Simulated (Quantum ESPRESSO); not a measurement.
HfS2:

```
CELL_PARAMETERS angstrom
3.63966 0.00000 0.00000
-1.81983 3.15204 0.00000
0.00000 0.00000 6.05556
ATOMIC_POSITIONS crystal
Hf 0.00000 0.00000 0.00000
S 0.33333 0.66667 0.23605
S 0.66667 0.33333 0.76395
```

The cell is a database's computed one.

- Program: Quantum ESPRESSO 7.5
- Task: phonons
- Functional: PBE
- Potentials or basis: JTH 2.0 PBE
- Cutoff: 490 eV
- Density cutoff: 2939 eV
- k mesh: 6 × 6 × 4, shifted
- Occupations: fermi-dirac, width 0.05 eV
- Spin: no spin polarisation
- Mixing beta: 0.5
- Most SCF iterations: 120
- SCF threshold: 6e-10 Ry

The cell and the atoms were relaxed first, to 25.21 Å³/atom (a = 3.651 Å, b = 3.651 Å, c = 6.552 Å, α = 90.00°, β = 90.00°, γ = 120.00°), and the response was taken there.

The first run showed a gap, so the response started from a second, tighter run with fixed occupations.

Question: Which optical modes does the crystal have at the zone centre, and which show in infrared and Raman spectra?

Answer: The optical modes are Eu + Eg + A2u + A1g. Infrared active: Eu + A2u. Raman active: Eg + A1g.

Optical modes at Γ, degenerate ones joined, polar ones without the macroscopic field:
| cm⁻¹ | components | symmetry | active in | IR intensity, summed ((D/Å)²/amu) |
| --- | --- | --- | --- | --- |
| 137 | 2 | Eu | IR | 52.19 |
| 251 | 2 | Eg | Raman | 0.00 |
| 301 | 1 | A2u | IR | 1.05 |
| 316 | 1 | A1g | Raman | 0.00 |

Caveat: the cutoff is low for these files, which shifts pressure and relaxed volume; the layers were relaxed without a dispersion term, so their spacing and the soft interlayer modes are unreliable; this functional lacks dispersion, which binds the layers, so the pressure and a relaxed spacing across them are unreliable.

Run time: the PBE phonon run behind this took 15 min of wall time on one thread of Arm Neoverse V1. The host was shared with other jobs.
